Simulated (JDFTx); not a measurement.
# Li3Sb (Fm-3m) in JDFTx: settings compared

One crystal, Li3Sb, is run at these levels: LDA, PBEsol, r2SCAN; tasks: relaxation of cell and atoms.

All numbers are computed with JDFTx 1.7.0 (patched build); they aren't measurements. Logs are shortened: lines on timing, memory, paths and dates and some standing lists are left out, and cuts for length are marked. The log counts tension as positive stress, the text compression.

## 1. The crystal as given

The structure is cubic, space group Fm-3m (No. 225). The conventional cell has a = 6.545 Å, b = 6.545 Å, c = 6.545 Å, α = 90.00°, β = 90.00°, γ = 90.00°. Sb (site symmetry m-3m) is surrounded by 8 Li at 2.83 Å. Li (site symmetry -43m) is surrounded by 4 Sb at 2.83 Å and 4 Li at 2.83 Å. Around Li (site symmetry m-3m) lie 8 Li at 2.83 Å.

The cell comes from a database or a generator and needn't be the stable form of this composition.

## 2. Relaxation of cell and atoms, LDA

Input file Li3Sb.in:

```
include Li3Sb.lattice
coords-type Lattice
include Li3Sb.ionpos

ion-species pseudo/Sb.upf
ion-species pseudo/Li.upf
elec-cutoff 42 336
elec-ex-corr lda-PW
kpoint-folding 7 7 7
elec-smearing Fermi 0.0018374661
elec-n-bands 18
electronic-SCF nIterations 100 energyDiffThreshold 1e-09
electronic-minimize nIterations 30 energyDiffThreshold 1e-7
forces-output-coords Cartesian
lattice-minimize nIterations 40 energyDiffThreshold 1e-6

dump-name run.$VAR
dump End Ecomponents EigStats BandEigs Kpoints Forces Stress ElecDensity Dtot KEdensity
```

Input file Li3Sb.lattice:

```
lattice \
    0.0000000000     6.1840556777     6.1840556777 \
    6.1840556777     0.0000000000     6.1840556777 \
    6.1840556777     6.1840556777     0.0000000000
```

Input file Li3Sb.ionpos:

```
ion Sb     0.0000000000     0.0000000000     0.0000000000 1
ion Li     0.2500000000     0.2500000000     0.2500000000 1
ion Li     0.7500000000     0.7500000000     0.7500000000 1
ion Li     0.5000000000     0.5000000000     0.5000000000 1
```

Potentials or basis: PseudoDojo-SR-LDA-0.4.1-standard with smoothed tails.

Started as:

```console
$ jdftx -c 1 -i Li3Sb.in -o Li3Sb.out
```

Log:

```text
*************** JDFTx 1.7.0 (patched build) ***************

Input parsed successfully to the following command list (including defaults):
[... the input with its defaults ...]

---------- Setting up symmetries ----------

Found 48 point-group symmetries of the bravais lattice
Found 48 space-group symmetries with basis
Applied RMS atom displacement 0 bohrs to make symmetries exact.

---------- Initializing the Grid ----------
R =
[            0      6.18406      6.18406  ]
[      6.18406            0      6.18406  ]
[      6.18406      6.18406            0  ]
unit cell volume = 472.988
G =
[  -0.508015   0.508015   0.508015  ]
[   0.508015  -0.508015   0.508015  ]
[   0.508015   0.508015  -0.508015  ]
Minimum fftbox size, Smin = [  76  76  76  ]
Chosen fftbox size, S = [  80  80  80  ]

---------- Initializing tighter grid for wavefunction operations ----------
R =
[            0      6.18406      6.18406  ]
[      6.18406            0      6.18406  ]
[      6.18406      6.18406            0  ]
unit cell volume = 472.988
G =
[  -0.508015   0.508015   0.508015  ]
[   0.508015  -0.508015   0.508015  ]
[   0.508015   0.508015  -0.508015  ]
Minimum fftbox size, Smin = [  52  52  52  ]
Chosen fftbox size, S = [  54  54  54  ]

---------- Exchange Correlation functional ----------
Initalized Slater LDA exchange.
Initalized Perdew-Wang LDA correlation.

---------- Setting up pseudopotentials ----------
Width of ionic core gaussian charges (only for fluid interactions / plotting) set to 0

Reading pseudopotential file 'pseudo/Sb.upf':
  'Sb' pseudopotential, 'SLA  PW   NOGX NOGC' functional
  Generated using ONCVPSP code by D. R. Hamann
  15 valence electrons, 3 orbitals, 6 projectors, 1001 radial grid points, with lMax = 2
    4D    l: 2   occupation: 10.0   eigenvalue: -1.233245
    5S    l: 0   occupation:  2.0   eigenvalue: -0.480876
    5P    l: 1   occupation:  3.0   eigenvalue: -0.183477
  Core radius for overlap checks: 2.05 bohrs.

Reading pseudopotential file 'pseudo/Li.upf':
  'Li' pseudopotential, 'SLA  PW   NOGX NOGC' functional
  Generated using ONCVPSP code by D. R. Hamann
  3 valence electrons, 2 orbitals, 4 projectors, 1001 radial grid points, with lMax = 1
    1S    l: 0   occupation:  2.0   eigenvalue: -1.878377
    2S    l: 0   occupation:  1.0   eigenvalue: -0.105608
  Core radius for overlap checks: 1.34 bohrs.

Initialized 2 species with 4 total atoms.

Folded 1 k-points by 7x7x7 to 343 k-points.

---------- Setting up k-points, bands, fillings ----------
Reduced to 20 k-points under symmetry.
Computing the number of bands and number of electrons
Calculating initial fillings.
nElectrons:  24.000000   nBands: 18   nStates: 20

----- Setting up reduced wavefunction bases (one per k-point) -----
average nbasis = 6150.843 , ideal nbasis = 6149.193

---------- Setting up ewald sum ----------
Optimum gaussian width for ewald sums = 2.502259 bohr.
Real space sum over 1331 unit cells with max indices [  5  5  5  ]
Reciprocal space sum over 3375 terms with max indices [  7  7  7  ]

---------- Allocating electronic variables ----------
Initializing wave functions:  linear combination of atomic orbitals
Note: number of bands (18) exceeds available atomic orbitals (15)
Sb pseudo-atom occupations:   s ( 2 )  p ( 3 )  d ( 10 )
Li pseudo-atom occupations:   s ( 2 1 )
	FillingsUpdate:  mu: +0.274691837  nElectrons: 24.000000
LCAOMinimize: Iter:   0  F: -101.7546197894304214  |grad|_K:  2.994e-03  alpha:  1.000e+00
	FillingsUpdate:  mu: +0.260615760  nElectrons: 24.000000
LCAOMinimize: Iter:   1  F: -101.7738614225512350  |grad|_K:  1.131e-04  alpha:  6.127e-01  linmin: -2.069e-01  cgtest:  8.587e-01
LCAOMinimize: Encountered beta<0, resetting CG.
[... 4 lines of inner loops ...]
LCAOMinimize: Encountered beta<0, resetting CG.
	FillingsUpdate:  mu: +0.260207387  nElectrons: 24.000000
LCAOMinimize: Iter:   4  F: -101.7738895967679724  |grad|_K:  8.662e-08  alpha:  6.935e-01  linmin: -6.372e-04  cgtest:  4.572e-03
LCAOMinimize: Converged (|Delta F|<1.000000e-06 for 2 iters).

--------- Lattice Minimization ---------

-------- Electronic minimization -----------
Will mix electronic density at each iteration.
	FillingsUpdate:  mu: +0.260207387  nElectrons: 24.000000
	FillingsUpdate:  mu: +0.231269802  nElectrons: 24.000000
SCF: Cycle:  0   F: -101.858515596190443   dF: -8.463e-02   |Residual|: 1.120e-01   |deigs|: 1.196e-01
	FillingsUpdate:  mu: +0.221952375  nElectrons: 24.000000
SCF: Cycle:  1   F: -101.890057870250288   dF: -3.154e-02   |Residual|: 4.515e-02   |deigs|: 3.539e-02
	FillingsUpdate:  mu: +0.216186876  nElectrons: 24.000000
SCF: Cycle:  2   F: -101.896040048323300   dF: -5.982e-03   |Residual|: 7.880e-03   |deigs|: 2.235e-02
	FillingsUpdate:  mu: +0.216383402  nElectrons: 24.000000
SCF: Cycle:  3   F: -101.896052470110675   dF: -1.242e-05   |Residual|: 1.637e-03   |deigs|: 2.367e-03
	FillingsUpdate:  mu: +0.216272857  nElectrons: 24.000000
SCF: Cycle:  4   F: -101.896056843803152   dF: -4.374e-06   |Residual|: 9.937e-04   |deigs|: 4.680e-04
	FillingsUpdate:  mu: +0.216262927  nElectrons: 24.000000
SCF: Cycle:  5   F: -101.896057514695784   dF: -6.709e-07   |Residual|: 2.535e-04   |deigs|: 2.533e-04
	FillingsUpdate:  mu: +0.216258187  nElectrons: 24.000000
SCF: Cycle:  6   F: -101.896057746102670   dF: -2.314e-07   |Residual|: 7.206e-05   |deigs|: 7.284e-05
	FillingsUpdate:  mu: +0.216256856  nElectrons: 24.000000
SCF: Cycle:  7   F: -101.896057849310509   dF: -1.032e-07   |Residual|: 2.719e-05   |deigs|: 3.820e-05
	FillingsUpdate:  mu: +0.216257753  nElectrons: 24.000000
SCF: Cycle:  8   F: -101.896057894657332   dF: -4.535e-08   |Residual|: 4.931e-06   |deigs|: 1.708e-05
[... 46 lines left out ...]
# Energy components:
   Eewald =      -58.4686910639275297
       EH =       30.1982829382276883
     Eloc =      -92.3390595875307980
      Enl =      -32.7577896865622975
      Exc =      -27.2143758898912793
 Exc_core =       10.2930021052269947
       KE =       68.3925735460280180
-------------------------------------
     Etot =     -101.8960576384291983
       TS =        0.0000003054244692
-------------------------------------
        F =     -101.8960579438536627

LatticeMinimize: Iter:   0  F: -101.896057943853663  |grad|_K:  8.695e-03

#--- Lowdin population analysis ---
# oxidation-state Sb -1.423
# oxidation-state Li +0.566 +0.566 +0.577

-------- Electronic minimization -----------
Will mix electronic density at each iteration.
	FillingsUpdate:  mu: +0.216257867  nElectrons: 24.000000
	FillingsUpdate:  mu: +0.216874303  nElectrons: 24.000000
SCF: Cycle:  0   F: -101.896132483236130   dF: -1.284e-05   |Residual|: 2.524e-04   |deigs|: 2.115e-05
	FillingsUpdate:  mu: +0.216893974  nElectrons: 24.000000
SCF: Cycle:  1   F: -101.896132616838997   dF: -1.336e-07   |Residual|: 1.175e-04   |deigs|: 7.753e-05
	FillingsUpdate:  mu: +0.216910885  nElectrons: 24.000000
SCF: Cycle:  2   F: -101.896132670049042   dF: -5.321e-08   |Residual|: 3.571e-05   |deigs|: 6.735e-05
	FillingsUpdate:  mu: +0.216908577  nElectrons: 24.000000
SCF: Cycle:  3   F: -101.896132673318689   dF: -3.270e-09   |Residual|: 1.850e-05   |deigs|: 1.067e-05
	FillingsUpdate:  mu: +0.216908964  nElectrons: 24.000000
SCF: Cycle:  4   F: -101.896132673370857   dF: -5.217e-11   |Residual|: 1.307e-05   |deigs|: 3.254e-06
	FillingsUpdate:  mu: +0.216907339  nElectrons: 24.000000
SCF: Cycle:  5   F: -101.896132673927596   dF: -5.567e-10   |Residual|: 4.084e-06   |deigs|: 1.915e-05
SCF: Converged (|Delta E|<1.000000e-09 for 2 iters).
[... 351 lines left out ...]
# Energy components:
   Eewald =      -59.9677126196006256
       EH =       29.2731997523889653
     Eloc =      -89.9562004646325306
      Enl =      -32.7449277194914714
      Exc =      -27.2532453164962689
 Exc_core =       10.2930021490593511
       KE =       68.4583057878814856
-------------------------------------
     Etot =     -101.8975784308910733
       TS =        0.0000002042364685
-------------------------------------
        F =     -101.8975786351275445

LatticeMinimize: Iter:   5  F: -101.897578635127545  |grad|_K:  6.705e-06  alpha:  1.000e+00  linmin: -1.000e+00
LatticeMinimize: Converged (|Delta F|<1.000000e-06 for 2 iters).

#--- Lowdin population analysis ---
# oxidation-state Sb -1.450
# oxidation-state Li +0.578 +0.578 +0.585

Dumping 'run.eigStats' ...
	eMin: -1.458668 at state 0 ( [ +0.000000 +0.000000 +0.000000 ] spin 0 )
	HOMO: +0.226922 at state 0 ( [ +0.000000 +0.000000 +0.000000 ] spin 0 )
	mu  : +0.242786
	LUMO: +0.258897 at state 14 ( [ +0.000000 +0.428571 +0.428571 ] spin 0 )
	eMax: +0.575357 at state 14 ( [ +0.000000 +0.428571 +0.428571 ] spin 0 )
	HOMO-LUMO gap: +0.031976
	Optical gap  : +0.100592 at state 0 ( [ +0.000000 +0.000000 +0.000000 ] spin 0 )
Done!
[note: mu as printed may lie anywhere between the filled and the empty levels]
```

It took 6.1 min on 1 thread of Arm Neoverse V2, shared host; peak memory 0.23 GiB.

Results:

| Quantity | Value |
| --- | --- |
| Free energy | -2772.7744 eV |
| Relaxed volume | 16.24 Å³/atom |
| Relaxed cell | a = 4.512 Å, b = 4.512 Å, c = 4.512 Å, α = 60.00°, β = 60.00°, γ = 60.00° |
| Space group after relaxing (to 0.05 Å) | Fm-3m (No. 225) |
| Energy gained by relaxing | 10.3 meV/atom |
| Ionic steps | 6 |
| Pressure after relaxing | 0.0 GPa |
| Band gap on the k mesh | 0.87 eV, indirect (least direct gap 2.74 eV) |
| Loewdin charges | Sb -1.45; Li +0.58 e |

Step by step:
| step | energy change (eV) | largest force (eV/Å) | pressure (GPa) | volume (Å³) |
| --- | --- | --- | --- | --- |
| 1 | 0.0000 | 0.0000 | -2.43 | 70.09 |
| 2 | -0.0132 | 0.0000 | -2.05 | 69.15 |
| 3 | -0.0413 | 0.0000 | 0.15 | 64.70 |
| 4 | -0.0414 | 0.0000 | 0.00 | 64.96 |
| 5 | -0.0414 | 0.0000 | 0.00 | 64.96 |
| 6 | -0.0414 | 0.0000 | 0.00 | 64.96 |

Final structure:
```
Sb Li
1.0
     0.00000    3.19066    3.19066
     3.19066    0.00000    3.19066
     3.19066    3.19066    0.00000
Sb Li
1 3
Cartesian
  0.0000 0.0000 0.0000
  1.5953 1.5953 1.5953
  4.7860 4.7860 4.7860
  3.1907 3.1907 3.1907
```

Levels at points of the mesh, in eV from the valence-band top:
```
           k point  band 8  band 9  band 10  band 11  band 12  band 13  band 14  band 15  band 16
(0.00, 0.00, 0.00)  -27.88   -9.62     0.00     0.00     0.00     2.74     2.97     2.97     2.97
```

Caveat: the plane waves are those of the starting cell, so after so large a change of volume the result is rough; spin-orbit coupling is left out, which moves the levels of the heavy elements; an odd mesh through Γ misses points on the zone boundary, where band edges often lie.

(Part 1 of 2 ends here.)
